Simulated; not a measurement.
EuZn2P2:

```xyz
5
Lattice="4.0642 0.0000 0.0000 -2.0321 3.5197 0.0000 0.0000 0.0000 6.9107" Properties=species:S:1:pos:R:3 pbc="T T T"
Eu    0.0000    0.0000    0.0000
Zn    0.0000    2.3465    4.3818
Zn    2.0321    1.1732    2.5289
P     0.0000    2.3465    1.8675
P     2.0321    1.1732    5.0432
```

The cell is a database's computed one.

- Program: an electronic-structure code
- Task: relaxation of cell and atoms
- Functional: PBEsol
- Potentials or basis: built-in PAW
- Cutoff: 420 eV (not typed: the program's choice for these potentials)
- k mesh: 8 × 8 × 4
- Occupations: fermi-dirac, width 0.05 eV
- Spin: collinear spin, ferromagnetic start
- Starting moments: [7.0, 0.0, 0.0, 0.0, 0.0] μB

At the start: volume 19.77 Å³/atom.

Q: How do energy, volume and symmetry change on relaxing?

A: It ends after 5 steps and the volume is 18.81 Å³/atom (-4.9 %); space group P-3m1 (No. 164, to 0.05 Å); moment 6.99 μB per cell.

Step by step:
```
step  energy change (eV)  largest force (eV/Å)  volume (Å³)
   1              0.0000                0.1384        98.86
   2             -0.0494                0.2717        93.09
   3             -0.0609                0.0186        94.14
   4             -0.0610                0.0083        94.05
   5             -0.0588                0.0086        94.05
```

Final structure:
```yaml
crystal:
  lattice:
    - [4.02084, 0.00000, 0.00000]
    - [-2.01042, 3.48215, 0.00000]
    - [0.00000, 0.00000, 6.71729]
  atoms:
    - { symbol: Eu, position: [0.00000, 0.00000, 0.00000] }
    - { symbol: Zn, position: [0.33333, 0.66667, 0.63571] }
    - { symbol: Zn, position: [0.66667, 0.33333, 0.36429] }
    - { symbol: P, position: [0.33333, 0.66667, 0.26510] }
    - { symbol: P, position: [0.66667, 0.33333, 0.73490] }
```

Caveat: the plane-wave basis is chosen anew once the cell has moved, so the energies of steps on either side of that aren't comparable; a cell with one magnetic atom can't hold antiferromagnetic order, which such compounds often take; without U or exact exchange the f levels are misplaced, which can close gaps and shift moments and volumes; the PAW data sets come from PBE, with cores solved anew for the run's functional, which leaves a small shift of forces and pressure.

Run time: the PBEsol cell relaxation behind this (5 atoms in its input) took 46 s on 2 threads of AMD EPYC 7R13 (Zen 3), with a peak memory of 0.59 GiB. Launch command: `dft run input.yaml --threads 2 --pin off --max-ram 5632MiB --backend cpu --events-out ev --progress --plain --runs-dir out`. The host was shared, and the program was a development build.
